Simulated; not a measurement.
**TeSe: a single-point run**

The task is a single-point run on TeSe. The structure is shown as the input types it.

Program: an electronic-structure code. Level of theory: density functional or hybrid calculation with the settings of its input, plane waves (as first typed). These are calculated values, not measurements.

1 further run of the same task is left out (it didn't finish).

### 1 The structure to begin with

The structure is triclinic, space group P1 (No. 1). The conventional cell has a = 4.315 Å, b = 4.365 Å, c = 10.983 Å, α = 89.07°, β = 89.47°, γ = 61.13°. Te (site symmetry 1) has 1 Se at 2.65 Å and 1 Te at 2.83 Å as nearest neighbours. Te (site symmetry 1) has 1 Se at 2.63 Å and 1 Te at 2.83 Å as nearest neighbours. Around Te (site symmetry 1) lie 2 Se at 2.60 to 2.61 Å. Se (site symmetry 1) is surrounded by 1 Se at 2.42 Å and 1 Te at 2.63 Å. Around Se (site symmetry 1) lie 2 Te at 2.61 to 2.65 Å. Se (site symmetry 1) is surrounded by 1 Se at 2.42 Å and 1 Te at 2.60 Å.

As a file:

```
CELL_PARAMETERS angstrom
4.31477 0.01019 -0.00284
2.09827 3.82735 -0.01065
0.10853 0.17415 10.98128
ATOMIC_POSITIONS crystal
Te 0.98889 0.73296 0.99680
Te 0.25682 0.00219 0.17576
Te 0.25289 0.00981 0.66090
Se 0.75690 0.23988 0.34250
Se 0.75767 0.23243 0.82744
Se 0.98683 0.78273 0.49651
```

### 2 Running it

Input file input.yaml:

```yaml
crystal:
  lattice:
    - [4.3147714448, 0.0101881264, -0.0028435038]
    - [2.0982720813, 3.8273509878, -0.010648599]
    - [0.1085342774, 0.1741459262, 10.9812802021]
  atoms:
    - { symbol: Te, position: [0.9888884888, 0.7329606785, 0.9967950046] }
    - { symbol: Te, position: [0.256818096, 0.0021883276, 0.1757603579] }
    - { symbol: Te, position: [0.2528895043, 0.0098074721, 0.6608999204] }
    - { symbol: Se, position: [0.7568966023, 0.239883909, 0.3424982899] }
    - { symbol: Se, position: [0.757674908, 0.2324341847, 0.8274358124] }
    - { symbol: Se, position: [0.9868304107, 0.7827254082, 0.4965106047] }
kpoints:
  mp_grid: { grid: [6, 6, 2] }
hamiltonian:
  xc: pbesol
scf:
  occupations: { method: fixed }
  n_extra_bands: 5
  max_iter: 51
output:
  forces: true
  stress: true
  eigenvalues: true
basis:
  ecutwfc: 120
```

Command:

```
dft run input.yaml --threads 4 --pin off --max-ram 4608MiB --backend cpu --events-out ev --progress --plain --runs-dir out
```

What happens when this is run?

This run ends as converged, with warnings (cutoff below recommended). It gives a largest force of 7.5 eV/Å, which is large; a structure far from rest gives such values too, whatever the setting.

Look at the input: basis.ecutwfc is 120. The cutoff lies far under what these potentials need. The potentials' recommended cutoff is 420 eV.

To check: delete basis.ecutwfc (the default then holds).

Of two timed runs behind this (inputs of 6 atoms), the shorter needed 7 s of wall time and the longer 18 s, on 4 threads of Intel Xeon at 2.5 GHz (Skylake/Cascade Lake). Of these: PBEsol single point, 18 s. The hosts were shared, and the program was a development build.
